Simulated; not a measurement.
Barrier of one jump, Li in AlGaN₂

Method: DFT PBE, scalar-relativistic, plane waves, PAW. Run with 420 eV cutoff, 2×2×2 k-mesh, shifted by half a step, Gaussian smearing of 0.02 eV, no spin polarisation.

Host crystal, relaxed:

```cif
data_structure
_symmetry_space_group_name_H-M 'P 1'
_symmetry_Int_Tables_number 1
_cell_length_a 3.1722
_cell_length_b 3.1722
_cell_length_c 5.1428
_cell_angle_alpha 90.000
_cell_angle_beta 90.000
_cell_angle_gamma 120.000
_cell_volume 44.82
loop_
_atom_site_label
_atom_site_type_symbol
_atom_site_fract_x
_atom_site_fract_y
_atom_site_fract_z
_atom_site_occupancy
Al1 Al 0.00000 0.00000 0.99930 1
Ga1 Ga 0.66667 0.33333 0.49727 1
N1 N 0.66667 0.33333 0.11166 1
N2 N 0.00000 0.00000 0.62817 1
```

In a supercell of 16 host sites, interstitial Li hops to an equivalent place, moving 3.16 Å between the relaxed ends. Climbing-image nudged elastic band at fixed cell with images 0 (start) to 4 (end), the path measured over all atoms, converged to 0.05 eV/Å; the order of the saddle wasn't checked, and the small cell leaves errors of about a tenth of an eV.

Supercell rows in host cell vectors: 0 -1 1; 0 -1 -1; 2 2 0. Li was set at (0.250, 0.625, 0.833) of the host cell.

At the relaxed start Li has 1 N at 1.91 Å, 2 N at 1.94 Å, 1 Al at 2.26 Å, 2 Al at 2.33 Å, 1 Ga at 2.33 Å, 2 Ga at 2.35 Å, 2 N at 2.48 Å.

A cell with an odd number of electrons and no spin polarisation is a metal by construction and may be lower with spin.

Problem. What barrier does the band give, and what surrounds the atom at the top?

Solution. 0.99 eV at image 2, where Li has 1 N at 1.82 Å, 1 N at 1.84 Å, 1 N at 1.90 Å, 1 Ga at 2.00 Å, 1 Al at 2.15 Å, 1 Al at 2.23 Å.

Cost: 1 run of about 4.7 core-minutes, on Intel Xeon Platinum 8259CL (Skylake/Cascade Lake) (shared hosts).